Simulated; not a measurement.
# HBr: energy against volume in PBE, exact exchange and the RPA

An exercise on one series of results from a longer session: the logs are not shown, and one member is left open.

Code: an electronic-structure code. PBE orbitals, norm-conserving pseudopotentials, plane waves. Spin-unpolarised throughout; all numbers are computed.

**The cell**

The cell was relaxed beforehand with r2SCAN; volume changes: +0 %, -5 %, +5 %, -10 %, +10 %.

It is orthorhombic, Cmc2_1 (No. 36); a = 6.448 Å, b = 5.373 Å, c = 5.508 Å in the conventional setting, 23.86 Å³ an atom. Near H stand 1 Br at 1.45 Å; near Br stand 1 H at 1.45 Å.

The structure in full:

```cif
data_structure
_symmetry_space_group_name_H-M 'Cmc2_1'
_symmetry_Int_Tables_number 36
_cell_length_a 6.4483
_cell_length_b 5.3730
_cell_length_c 5.5082
_cell_angle_alpha 90.000
_cell_angle_beta 90.000
_cell_angle_gamma 90.000
_cell_volume 190.84
loop_
_atom_site_label
_atom_site_type_symbol
_atom_site_symmetry_multiplicity
_atom_site_Wyckoff_symbol
_atom_site_fract_x
_atom_site_fract_y
_atom_site_fract_z
_atom_site_occupancy
H1 H 4 a 0.50000 0.43796 0.31765 1
Br1 Br 4 a 0.50000 0.24792 0.50335 1
```

Set-up of the first run:

File input.yaml:

```yaml
crystal:
  lattice:
    - [3.2241634273, -2.6865239996, 0.0]
    - [3.2241634273, 2.6865239996, 0.0]
    - [0.0, 0.0, 5.5082209436]
  atoms:
    - { symbol: H, position: [0.9379619065, 0.0620380935, 0.6823453324] }
    - { symbol: H, position: [0.0620380935, 0.9379619065, 0.1823453324] }
    - { symbol: Br, position: [0.7479229379, 0.2520770621, 0.4966546676] }
    - { symbol: Br, position: [0.2520770621, 0.7479229379, 0.9966546676] }
kpoints:
  mp_grid: { grid: [4, 4, 2] }
hamiltonian:
  xc: pbe
  pseudopotentials: { kind: nc }
scf:
  occupations: { method: fixed }
output:
  rpa_energy:
    ecut_chi_ladder: [133, 149, 165, 183, 202]
    long_wavelength: optical_limit
basis:
  ecutwfc: 979.609905
```

Steps of the session up to this table: The unscaled cell; Volume -5 %; Volume +5 %; Volume -10 %; Volume +10 %.

One of the session's tables, all rows but one given; the rest of the session is left out.

Energies in meV/atom from the unscaled cell:

```
volume (Å³/atom)   PBE  exact exchange  EXX+RPA  RPA correlation
          21.470  37.5            38.5     16.6            -21.8
          22.663     ?               ?        ?                ?
          23.856   0.0             0.0      0.0              0.0
          25.048  -2.9            -1.4      5.6              7.0
          26.241   1.8             5.9     19.0             13.1
```

Estimate the missing values for volume (Å³/atom) = 22.663.

Worked estimate for «PBE». A straight line through the neighbours (21.470, 37.5) and (23.856, 0.0) gives 37.5 + (0.0 − 37.5) × (22.663 − 21.470) / (23.856 − 21.470) = 18.8; a parabola fitted to 3 rows on both sides gives 13.5.

As computed: PBE: 12.6; exact exchange: 12.3; EXX+RPA: 2.7; RPA correlation: -9.6. In «PBE» the line misses by +6.2 and the parabola by +0.9.

Caveats from the session: Warnings in the runs' records: slots ram shed.

Time and hardware: 5 timed runs behind this (inputs of 4 atoms) took 2.9 to 4.9 min of wall time each (median 3.5 min), on one NVIDIA H100 GPU, with 2 threads of AMD EPYC 7R13 (Zen 3). The hosts were shared, so the times are rough. The program was a development build.
